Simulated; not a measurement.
## Property card for Ti₃AlC₂

All numbers below come from DFT PBEsol, scalar-relativistic, plane waves, PAW.

Settings: cutoff 420 eV, Γ-centred mesh 12×12×2 on the computed 12-atom cell, Gaussian smearing of 0.10 eV; no spin polarisation.

The structure is relaxed at this level of theory with its symmetry kept. Whether it is the stable form of this composition wasn't checked.

```cif
data_structure
_symmetry_space_group_name_H-M 'P 1'
_symmetry_Int_Tables_number 1
_cell_length_a 3.0505
_cell_length_b 3.0505
_cell_length_c 18.5028
_cell_angle_alpha 90.000
_cell_angle_beta 90.000
_cell_angle_gamma 120.000
_cell_volume 149.11
loop_
_atom_site_label
_atom_site_type_symbol
_atom_site_fract_x
_atom_site_fract_y
_atom_site_fract_z
_atom_site_occupancy
Ti1 Ti 0.00000 0.00000 0.00000 1
Ti2 Ti 0.00000 0.00000 0.50000 1
Ti3 Ti 0.33333 0.66667 0.12687 1
Ti4 Ti 0.66667 0.33333 0.62687 1
Ti5 Ti 0.33333 0.66667 0.37313 1
Ti6 Ti 0.66667 0.33333 0.87313 1
Al1 Al 0.00000 0.00000 0.25000 1
Al2 Al 0.00000 0.00000 0.75000 1
C1 C 0.33333 0.66667 0.56917 1
C2 C 0.66667 0.33333 0.06917 1
C3 C 0.33333 0.66667 0.93083 1
C4 C 0.66667 0.33333 0.43083 1
```

```
Space group                                                       : P6_3/mmc (No. 194)
Volume per atom                                                   : 12.43 Å³
Formation energy from the elements' standard states (uncorrected) : -0.837 eV/atom
Kohn–Sham band gap                                                : none (metal)
Density of states at the Fermi level                              : 3.31 states/eV per cell
Löwdin character within 0.5 eV of the Fermi level                 : Ti 3d 80 %, Al 3p 10 %
Bulk modulus                                                      : 167 GPa
Its pressure derivative                                           : 4.5
```

Cost: 12 of the runs behind this needed 0.39 to 22 s of wall time each (median 18 s), on 2 to 4 threads of AMD EPYC 9R45 (Zen 5) or Intel Xeon 6975P-C (Granite Rapids), where recorded. Of these: PBEsol single point, 12 s on 4 threads; PBEsol cell relaxation, 19 s on 2 threads; PBEsol fixed-volume relaxation (7 runs), 15 to 22 s each on 4 threads. This isn't a like-for-like benchmark. Some hosts were shared, so the times are rough. The program was a development build.
